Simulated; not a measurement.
**Point defect: Fe on a Zn site in ZnS**

Computed with DFT PBE, scalar-relativistic, plane waves, PAW. Settings: 420 eV cutoff, 2×2×2 k-mesh, shifted by half a step, Gaussian smearing of 0.01 eV, collinear spin.

Host crystal, relaxed:

```
Zn S
1.0
     3.84407    0.00000    0.00000
    -1.92203    3.32906    0.00000
     0.00000    0.00000    6.30464
Zn S
2 2
Direct
  0.33333 0.66667 0.00027
  0.66667 0.33333 0.50027
  0.33333 0.66667 0.37473
  0.66667 0.33333 0.87473
```

Supercell of 48 atoms, rows in host cell vectors: 0 -2 -1; -2 0 -1; 2 2 -1. Atoms relax at the host's cell, keeping the symmetry that the supercell leaves at the site. The cell is small, so energies carry finite-size errors of tenths of an eV. The host's Kohn–Sham gap is 2.08 eV. Atoms are taken from and returned to the elements' standard states. Charged cells are corrected for image charges with the computed static dielectric tensor (mean 9.2) and aligned with the host's potential at far atoms (alignment terms reach 0.06 eV). No band-filling term is added, and the Fermi level counts from the host's valence band top.

Defect: Fe on a Zn site set at (0.333, 0.667, 0.000) of the host cell. Before relaxation its nearest neighbours are 4 S at 2.36 Å.

| charge | E_f at the valence band top (eV) | over the neutral state (eV) | moment (μB) | largest move (Å) | atoms near the site |
| --- | --- | --- | --- | --- | --- |
| +1 | 0.89 | -0.61 | 5.00 | 0.07 | 4 S at 2.30 Å |
| 0 | 1.51 | 0.00 | 4.00 | 0.03 | 3 S at 2.33 Å, 1 S at 2.34 Å |
| -1 | 3.51 | 2.01 | 3.00 | 0.05 | 3 S at 2.31 Å, 1 S at 2.34 Å |

Among the charges computed the stable one is +1 at the valence band top, changing to 0 at 0.61 eV, changing to -1 at 2.01 eV.

Timing: 7 of the runs behind this needed 10 s to 9.1 min of wall time each (median 40 s), on 1 to 10 threads of Arm Neoverse V1 or Intel Xeon Platinum 8259CL (Skylake/Cascade Lake), where recorded. Among them: PBE single point, 40 s on 4 threads; PBE relaxation (3 runs), 7 to 9.1 min each on 4 threads. The times give a sense of scale, and aren't a controlled comparison. Some machines were shared, and the program was a development build.
